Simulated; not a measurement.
**Al3Ni5: a faulty run and its cure**

The input below was meant for crystalline Al3Ni5, with PBE, plane waves and PAW.

```yaml
crystal:
  lattice:
    - [3.2778494058, -3.7004715487, 0.0]
    - [3.2778494058, 3.7004715487, 0.0]
    - [0.0, 0.0, 3.72527337]
  atoms:
    - { symbol: Al, position: [0.5, 0.5, 0.0] }
    - { symbol: Al, position: [0.77873701, 0.22126299, 0.5] }
    - { symbol: Al, position: [0.22126299, 0.77873701, 0.5] }
    - { symbol: Ni, position: [0.0, 0.0, 0.0] }
    - { symbol: Ni, position: [0.0, 0.5, 0.0] }
    - { symbol: Ni, position: [0.5, 0.0, 0.0] }
    - { symbol: Ni, position: [0.27589205, 0.27589205, 0.5] }
    - { symbol: Ni, position: [0.72410795, 0.72410795, 0.5] }
basis:
  ecutwfc: 420
kpoints:
  mp_grid: { grid: [8, 8, 10] }
hamiltonian:
  xc: pbe
scf:
  occupations: { method: gaussian, width: 0.1 }
output:
  forces: true
  stress: true
  eigenvalues: true
magnetization:
  spin_orbit: true
```

Command:

```bash
dft run input.yaml --threads 2 --pin off --max-ram 5120MiB --backend cpu --events-out ev --progress --plain --runs-dir out
```

The program printed:

```text
Error: inconsistent input (magnetization.spin_orbit, magnetization.noncollinear): true requires noncollinear: true — spin–orbit coupling acts on 2-spinor wavefunctions; set both flags
```

Question: What is the cause?
A. One k-point for a metal
B. No empty bands beside a smearing
C. A cutoff far under the potentials' need
D. Spin-orbit coupling without non-collinear spin
E. A total moment locked at a wrong value

Answer: D. The coupling acts on two-component spinors. The cure is the spin-orbit key removed, as no coupling was intended (to keep it, non-collinear spin must be switched on).

With the mended input the run converges and gives a pressure of 6.87 GPa, no gap.

Time of the mended run: 59 s on 2 threads of Intel(R) Xeon(R) Processor @ 2.50GHz (Skylake/Cascade Lake), on a shared host, peak memory 0.73 GiB.